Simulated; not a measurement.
Gradients around a point defect in SbBr3 with Se replacing Br

Defect: Se replacing Br, cell charge -1, 32 atoms; a supercell of SbBr3 (space group P2_12_12_1) built from a Materials Project structure (computed, not necessarily an observed phase), with all atoms left at the host's positions.

```xyz
32
Lattice="8.8665 0.0000 0.0000 0.0000 10.3097 0.0000 0.0000 0.0000 12.8653" Properties=species:S:1:pos:R:3 pbc="T T T"
Sb    1.0717    5.1832    6.1159
Sb    5.5049    5.1832    6.1159
Sb    3.2883   10.2813    6.7494
Sb    7.7215   10.2813    6.7494
Sb    3.3616    0.0284    0.3167
Sb    7.7948    0.0284    0.3167
Sb    1.1450    5.1265   12.5485
Sb    5.5782    5.1265   12.5485
Br    2.3858    3.3374    4.9603
Br    6.8190    3.3374    4.9603
Br    0.1692    1.8175    7.9049
Br    4.6024    1.8175    7.9049
Br    2.0475    8.4923    1.4723
Br    6.4807    8.4923    1.4723
Br    4.2641    6.9723   11.3930
Br    8.6973    6.9723   11.3930
Se    4.2931    5.1611    1.8678
Br    8.7263    5.1611    1.8678
Br    2.0765   10.3035   10.9974
Br    6.5097   10.3035   10.9974
Br    0.1401    0.0062    4.5648
Br    4.5734    0.0062    4.5648
Br    2.3568    5.1486    8.3004
Br    6.7900    5.1486    8.3004
Br    4.2524    3.2902   11.3805
Br    8.6857    3.2902   11.3805
Br    2.0358    1.8646    1.4847
Br    6.4691    1.8646    1.4847
Br    0.1808    8.4451    7.9174
Br    4.6141    8.4451    7.9174
Br    2.3974    7.0195    4.9479
Br    6.8307    7.0195    4.9479
```

Atom numbers follow the list; atoms alike are taken as one site, whose name carries the number of the first.

The defect sits at fractional position (0.4842, 0.5006, 0.1452).

Level of theory: DFT, PBE, plane waves and PAW, scalar-relativistic, 420 eV cutoff, Γ-centred 2×2×2 k-points, Fermi–Dirac smearing 0.01 eV, cell charge -1.

Conventions: |V_zz| ≥ |V_yy| ≥ |V_xx|, η = (V_xx − V_yy)/V_zz, C_Q = eQV_zz/h.

Moments used: Q(121Sb) = -543.0 mb; Q(79Br) = 308.7 mb. A dash for C_Q marks nuclei without such a moment.

Problem. What gradients do the nuclei at and around the defect feel?

Solution. The run is not spin-polarised.

```
site  atoms alike  distance (Å)  to the next image (Å)  V_zz (10²¹ V/m²)     η  C_Q (MHz)
  Se            1          0.00                   8.87              34.7  0.13          –
 Sb8            1          2.53                   7.89             -40.9  0.27        536
Br15            1          3.80                   9.13              36.6  0.13        273
 Sb7            1          3.83                   6.12            -17.62  0.27        231
Br25            1          3.84                   9.08              36.0  0.12        268
Br28            1          3.97                   7.35              45.6  0.06        340
Br14            1          4.00                   7.32              45.7  0.07        341
Br27            1          4.01                   7.38              45.0  0.07        336
Br13            1          4.04                   7.34              45.2  0.06        338
 Sb4            1          7.86                   7.91             -20.0  0.12        263
Br11            1          8.04                   8.37              45.4  0.04        339
```

The nearest sites are listed, then the nearest (where missing) and the farthest of each element: 11 of 32 sites, with |V_zz| up to 45.8 on the others.

In the pure host the sites of Br and Sb aren't cubic and carry a gradient already, which isn't given here, so their values aren't the defect's effect alone.

The impurity has 1 Sb at 2.53 Å.

The defect repeats with the cell of 32 atoms, so it feels its images. Sb4 and Br11 lie about as near to a second image as to the first, so V_zz and η there (zeros too) aren't those beside a lone defect. A uniform background compensates the cell's charge. Without spin–orbit coupling (the program notes it for Sb) the gradients can shift by some per cent, and by up to a factor of two as the program warns. The neighbours have not yet relaxed around the defect (largest force 1.7 eV/Å), and relaxing can change the values around it severalfold.

Cost: the run behind this (32 atoms in its input) needed 61 s of wall time on 4 threads of Arm Neoverse V1, with a peak memory of 4.4 GiB. Launch command: `dft run input.yaml --threads 4 --pin off --max-ram 8192MiB --backend cpu --events-out ev --progress --plain --runs-dir out`. The machine was shared, and the program was a development build.
